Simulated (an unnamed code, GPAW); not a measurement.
# MgZnO₂ with GLLB-SC from a Python script

These are simulated results from GPAW 26.7.0, not measurements. The cell began as a database structure and was relaxed with r2SCAN in plane waves (unnamed code). It may be hypothetical. All runs are without spin polarisation.

The symmetry is P3m1 (No. 156, trigonal); conventional cell a = 3.261 Å, c = 5.129 Å, 11.81 Å³ an atom. Mg has 4 O at 1.96–1.98 Å; Zn has 4 O at 1.98 Å; O has 3 Zn at 1.98 Å and 1 Mg at 1.98 Å; O has 3 Mg at 1.96 Å and 1 Zn at 1.98 Å.

GLLB-SC is a model potential. Its fundamental gap is the Kohn-Sham gap plus a derivative discontinuity, which the script evaluates at the band edges among the listed k points. Its total energy isn't variational and serves nothing here.

The script, run.py:

```python
import json
from ase import Atoms
from gpaw import GPAW, PW, FermiDirac

atoms = Atoms(['Mg', 'Zn', 'O', 'O'],
              cell=[[3.260696, -0.0, -0.0], [-1.630348, 2.823845, 0.0], [-0.0, -0.0, 5.129143]],
              scaled_positions=[[0.333333, 0.666667, 0.496793], [0.666667, 0.333333, 0.002911], [0.333333, 0.666667, 0.883512], [0.666667, 0.333333, 0.388784]],
              pbc=True)
calc = GPAW(mode=PW(400), xc='GLLBSC', kpts={'size': (6, 6, 4), 'gamma': True},
            occupations=FermiDirac(0.02), maxiter=100, legacy_gpaw=True, txt='gpaw.txt')
atoms.calc = calc
res = {'energy': atoms.get_potential_energy(force_consistent=True)}
res['electrons'] = calc.get_number_of_electrons()
res['k'] = calc.get_ibz_k_points().tolist()
res['levels'] = [calc.get_eigenvalues(kpt=i).tolist() for i in range(len(res['k']))]
points = [[0.0, 0.0, 0.0], [0.5, 0.0, 0.0], [0.333333, 0.333333, 0.0], [0.0, 0.0, 0.5], [0.5, 0.0, 0.5], [0.333333, 0.333333, 0.5]]
bands = calc.fixed_density(kpts=points, symmetry='off', nbands=round(res['electrons']) // 2 + 6, convergence={'bands': -2}, txt='bands.txt')
res['points'] = [bands.get_eigenvalues(kpt=i).tolist() for i in range(len(points))]
homo, lumo = bands.get_homo_lumo()
potential = calc.hamiltonian.xc.response.calculate_discontinuity_potential(homo, lumo)
res['discontinuity'] = bands.hamiltonian.xc.response.calculate_discontinuity(potential)
json.dump(res, open('results.json', 'w'))
print('free energy (eV):', round(res['energy'], 5))
```

Command: `python run.py`.

The log gpaw.txt, trimmed of paths, versions and times, then the last line on the terminal. An iter line gives the energy in eV and the logarithms of the changes of orbitals (plane waves alone) and density (c: converged):

```
___ ___ ___ _ _ _
 |   |   |_  | | | |

 | | | | | . | | | |

 |__ |  _|___|_____|  26.7.0
 |___|_|

Input parameters:
  kpts: {gamma: True,
         size: (6, 6, 4)}
  maxiter: 100
  mode: {ecut: 400.0,
         name: pw}
  occupations: {fixmagmom: False,
                name: fermi-dirac,
                width: 0.02}
  xc: GLLBSC

System changes: positions, numbers, cell, pbc, initial_charges, initial_magmoms

Initialize ...

species:
  Mg:
    name:    Magnesium
    Z:       12.0
    valence: 10
    core:    2
    charge:  0.0  # [|e|]
    compensation charges:
      type: gauss
      rc: 0.33  # [Å]
      lmax: 2
    cutoffs:
      filter: 1.86  # [Å]
      core: 0.54  # [Å]
    projectors
    | kind |    occ | energy [eV] | rcut [Å] |

    |------|--------|-------------|----------|

    |   2s |  2.000 |     -81.998 |    1.090 |

    |   3s |  2.000 |      -6.877 |    1.090 |

    |   2p |  6.000 |     -48.239 |    1.085 |

    |   3p |  0.000 |      -3.605 |    1.085 |

    |    d |        |       0.000 |    1.037 |

    Using partial waves for Mg as LCAO basis

  Zn:
    name:    Zinc
    Z:       30.0
    valence: 12
    core:    18
    charge:  0.0  # [|e|]
    compensation charges:
      type: gauss
      rc: 0.37  # [Å]
      lmax: 2
    cutoffs:
      filter: 2.14  # [Å]
      core: 2.23  # [Å]
    projectors
    | kind |    occ | energy [eV] | rcut [Å] |

    |------|--------|-------------|----------|

    |   4s |  2.000 |      -8.797 |    1.286 |

    |   4p |  0.000 |      -3.452 |    1.270 |

    |   3d | 10.000 |     -13.837 |    1.180 |

    |    s |        |      18.415 |    1.286 |

    |    p |        |      23.759 |    1.270 |

    |    d |        |      13.374 |    1.180 |

    Using partial waves for Zn as LCAO basis

  O:
    name:    Oxygen
    Z:       8.0
    valence: 6
    core:    2
    charge:  0.0  # [|e|]
    compensation charges:
      type: gauss
      rc: 0.21  # [Å]
      lmax: 2
    cutoffs:
      filter: 1.17  # [Å]
      core: 0.83  # [Å]
    projectors
    | kind |    occ | energy [eV] | rcut [Å] |

    |------|--------|-------------|----------|

    |   2s |  2.000 |     -28.986 |    0.688 |

    |   2p |  4.000 |     -13.358 |    0.598 |

    |    s |        |      -1.774 |    0.688 |

    |    p |        |      13.853 |    0.598 |

    |    d |        |       0.000 |    0.619 |

    Using partial waves for O as LCAO basis

Reference energy: -58326.652729  # eV

Spin-paired calculation

Convergence criteria:
 Maximum [total energy] change in last 3 cyles: 0.0005 eV / valence electron
 Maximum integral of absolute [dens]ity change: 0.0001 electrons / valence electron
 Maximum integral of absolute [eigenst]ate change: 4e-08 eV^2 / valence electron
 Maximum number of scf [iter]ations: 100
 (Square brackets indicate name in SCF output, whereas a 'c' in
 the SCF output indicates the quantity has converged.)

Symmetries present (total): 1

  ( 1  0  0)
  ( 0  1  0)
  ( 0  0  1)

144 k-points: 6 x 6 x 4 Monkhorst-Pack grid + [1/12,1/12,1/8]
76 k-points in the irreducible part of the Brillouin zone
       k-points in crystal coordinates                weights
   0:     0.00000000    0.00000000    0.00000000          1/144
   1:     0.00000000    0.00000000    0.25000000          2/144
   2:     0.00000000    0.00000000    0.50000000          1/144
   3:     0.00000000    0.16666667   -0.25000000          2/144
   4:     0.00000000    0.16666667    0.00000000          2/144
   5:     0.00000000    0.16666667    0.25000000          2/144
   6:     0.00000000    0.16666667    0.50000000          2/144
   7:     0.00000000    0.33333333   -0.25000000          2/144
   8:     0.00000000    0.33333333    0.00000000          2/144
   9:     0.00000000    0.33333333    0.25000000          2/144
          ...
  75:     0.50000000    0.50000000    0.50000000          1/144

Wave functions: Plane wave expansion
  Cutoff energy: 400.000 eV
  Number of coefficients (min, max): 848, 880
  Pulay-stress correction: 0.000000 eV/Ang^3 (de/decut=0.000000)
  Using FFTW library
  ScaLapack parameters: grid=1x1, blocksize=None
  Wavefunction extrapolation:
    Improved wavefunction reuse through dual PAW basis

Occupation numbers: Fermi-Dirac:
  width: 0.0200  # eV

Eigensolver
   Davidson(niter=2)

Densities:
  Coarse grid: 16*16*24 grid
  Fine grid: 32*32*48 grid
  Total Charge: 0.000000

Density mixing:
  Method: separate
  Backend: msr1
  Linear mixing parameter: 0.05
  old densities: 10
  Width of damping distribution: 1.1
  Damping of long wavelength oscillations: 20

Hamiltonian:
  XC and Coulomb potentials evaluated on a 32*32*48 grid
  Using the GLLBSC Exchange-Correlation functional
  External potential:
    NoExternalPotential

XC parameters: GLLBSC functional being used consists of
  -----------------------------------------------------------------------
  | Weight | Module     | Description                                   |

  -----------------------------------------------------------------------
  |  1.000 | SCREENING  | GGA_X_PBE_SOL with 2 nearest neighbor stencil |

  |  1.000 | RESPONSE   | eps=0.0500 eV                                 |

  |  1.000 | XC         | GGA_C_PBE_SOL with 2 nearest neighbor stencil |

  -----------------------------------------------------------------------

Total number of cores used: 1

Number of atoms: 4
Number of atomic orbitals: 25
Number of bands in calculation: 25
Number of valence electrons: 34
Bands to converge: occupied

... initialized

Initializing position-dependent things.

Density initialized from atomic densities
Creating initial wave functions:
  25 bands from LCAO basis set
Positions:
   0 Mg    -0.000002    1.882564    2.548122    ( 0.0000,  0.0000,  0.0000)
   1 Zn     1.630350    0.941281    0.014931    ( 0.0000,  0.0000,  0.0000)
   2 O     -0.000002    1.882564    4.531659    ( 0.0000,  0.0000,  0.0000)
   3 O      1.630350    0.941281    1.994129    ( 0.0000,  0.0000,  0.0000)

Unit cell:
           periodic     x           y           z      points  spacing
  1. axis:    yes    3.260696   -0.000000   -0.000000    16     0.1765
  2. axis:    yes   -1.630348    2.823845    0.000000    16     0.1765
  3. axis:    yes   -0.000000   -0.000000    5.129143    24     0.2137

  Lengths:   3.260696   3.260696   5.129143
  Angles:   90.000000  90.000000 120.000005

Effective grid spacing dv^(1/3) = 0.1974

iter:   1   -25.007031
iter:   2   -24.895553   -0.95  -0.98
iter:   3   -60.920350   +0.34  -0.98
iter:   4   -24.412019   +0.33  -0.90
iter:   5   -18.332973   -0.61  -0.83
iter:   6   -17.623878   -1.58  -1.43
iter:   7   -16.759881   -2.41  -1.77
iter:   8   -17.058082   -3.06  -1.62
iter:   9   -17.649231   -2.42  -1.85
iter:  10   -17.705899   -3.59  -2.74
iter:  11   -17.623856   -3.08  -2.58
iter:  12   -17.601060   -3.88  -2.64
iter:  13   -17.607588   -4.65  -3.06
iter:  14   -17.601309c  -6.06  -3.32
iter:  15   -17.610626c  -6.30  -3.49
iter:  16   -17.612032c  -6.53  -3.93
iter:  17   -17.612327c  -7.28  -4.60c
iter:  18   -17.611658c  -7.87c -4.80c

Converged after 18 iterations.

Energy contributions relative to reference atoms: (reference = -58326.652729)

Kinetic:        +46.979637
Potential:      -35.076355
External:        +0.000000
XC:             -29.378713
Entropy (-ST):   -0.000000
Local:           -0.136228
SIC:             +0.000000
--------------------------
Free energy:    -17.611658
Extrapolated:   -17.611658

GLLBSC response reference energy: 0.73861 eV (from HOMO)

Showing only first 2 kpts
 Kpt  Band  Eigenvalues  Occupancy
  0    15      0.73899    2.00000
  0    16      0.73912    2.00000
  0    17      3.34156    0.00000
  0    18      8.79303    0.00000

  1    15      0.71493    2.00000
  1    16      0.71506    2.00000
  1    17      4.17185    0.00000
  1    18      7.91428    0.00000

Fermi level: 2.52398

Gap: 2.602 eV
Transition (v -> c):
  (s=0, k=0, n=16, [0.00, 0.00, 0.00]) -> (s=0, k=0, n=17, [0.00, 0.00, 0.00])
No difference between direct/indirect transitions

free energy (eV): -17.61166
```

The gap in the log is over the mesh alone; results.json adds the listed points. GLLB-SC gives a gap of 3.79 eV (2.602 eV Kohn-Sham over the listed points plus 1.187 eV discontinuity). On the same cell, plane-wave PBE (unnamed code, 12×12×6 k points and the special points) gives a gap of 1.82 eV and r2SCAN a gap of 2.31 eV; on shared hosts these took about 9.7 and 23 core-seconds on the 4-atom cell. Semilocal gaps usually lie below measured ones.
